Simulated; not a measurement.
# Debugging a calculation of InSb

The input below was meant for crystalline InSb, with PBE, plane waves and PAW.

```yaml
crystal:
  lattice:
    - [2.312547475, -4.002622895, 0.0]
    - [2.312547475, 4.002622895, 0.0]
    - [0.0, 0.0, 7.6162979]
  atoms:
    - { symbol: In, position: [0.33188154, 0.66811846, 0.48814893] }
    - { symbol: In, position: [0.66811846, 0.33188154, 0.98814893] }
    - { symbol: Sb, position: [0.33449833, 0.66550167, 0.86185107] }
    - { symbol: Sb, position: [0.66550167, 0.33449833, 0.36185107] }
basis:
  ecutwfc: 420
kpoints:
  mp_grid: { grid: [10, 10, 6] }
hamiltonian:
  xc: pbe
scf:
  occupations: { method: gaussian, width: 0.1 }
  max_iter: 2
  convergence: { accept_max_iter: true }
  initial_density: { chi_scale: 0, normalization: atom }
output:
  forces: true
  stress: true
  eigenvalues: true
```

Command:

```bash
dft run input.yaml --threads 1 --pin off --max-ram 2560MiB --backend cpu --events-out ev --progress --plain --runs-dir out
```

The program printed (HF is the Harris–Foulkes energy, dr2 the density residual in eV):

```text
Warning: output.stress: scf.convergence.accept_max_iter lets an SCF close with its threshold on dr2 unmet. What such a close leaves in the stress no threshold then bounds, and a free energy that looks settled does not show it. To mend it, remove scf.convergence.accept_max_iter
Pseudopotential: In, paw, valence charge 13, recommended cutoff 420 eV (normal)
Pseudopotential: Sb, paw, valence charge 15, recommended cutoff 420 eV (normal)
Crystal: 4 atoms, lattice volume = 140.997 Å³
Basis set: ecut = 420 eV, 2779 PW (Γ), exchange–correlation on 64×64×108 points (8 copies of the dense FFT grid, shifted against one another)
Bands: 34, of which v1, the nominal top of the filled ones, is band 28 counted from 1 (27 counted from 0)
Symmetry: 4 space group operations
Space group: Cmc21 (ITA 36), of the structure as read, at distance tolerance 5.2e-5 Å
k-points: 124 of 600 (time reversal used)
Initial density: superposition of atomic densities
SCF iter   1: HF=-24165.288138 eV  Δρ=2.23e-2  dr2=9.42e-1
SCF iter   2: F=-24165.082573 eV  HF=-24165.124162 eV  Δρ=1.33e-2  dr2=2.52e-1
stopped at the declared iteration budget: scf.max_iter = 2 spent with dr2 = 2.5e-1 eV against the standard gate 1.0e-7 eV (scf.convergence.accept_max_iter; the run is reported unconverged — every observable carries the unconverged density's error)
SCF 1 stopped at its iteration budget after 2 iterations (unconverged): F = -24165.082573 eV  dr2 = 2.52e-1
SCF stopped at the declared iteration budget after 2 iterations (unconverged)
Free energy (F): -24165.082573 eV
E sigma→0 (E₀):  -24165.082400 eV
Entropy (-TS):   -0.000347 eV (-0.087 meV/atom)
Fermi energy:    6.853458 eV
--- Forces (eV/Å), atoms counted from 1 ---
  atom   1  In     0.00000000    -0.00874142    -0.00693446
  atom   2  In    -0.00000000     0.00874142    -0.00693446
  atom   3  Sb     0.00000000    -0.00203263     0.00603914
  atom   4  Sb     0.00000000     0.00203263     0.00603914
--- Stress (GPa, compression-positive) ---
        1.526950       0.000000       0.000000
        0.000000       1.555040       0.000000
        0.000000       0.000000       1.528571
  P = ⅓ Tr σ = 1.5369 GPa (15.369 kbar)
```

Task: Why did this happen?

Result: The fault is an unconverged density accepted at the iteration limit. The numbers come from a density that isn't self-consistent. The cure is a higher limit and no acceptance.

Mended input, as a difference (which also takes the starting density of the reference run):

```diff
 scf:
-  max_iter: 2
-  convergence: { accept_max_iter: true }
-  initial_density: { chi_scale: 0, normalization: atom }
```

Result of the mended run: a pressure of 1.40 GPa, a largest force of 0.013 eV/Å, no gap.

The mended run took 52 s on 1 thread of Intel(R) Xeon(R) Processor @ 2.70GHz (shared host), peak memory 0.68 GiB.

This wurtzite form isn't the usual stable structure of the compound.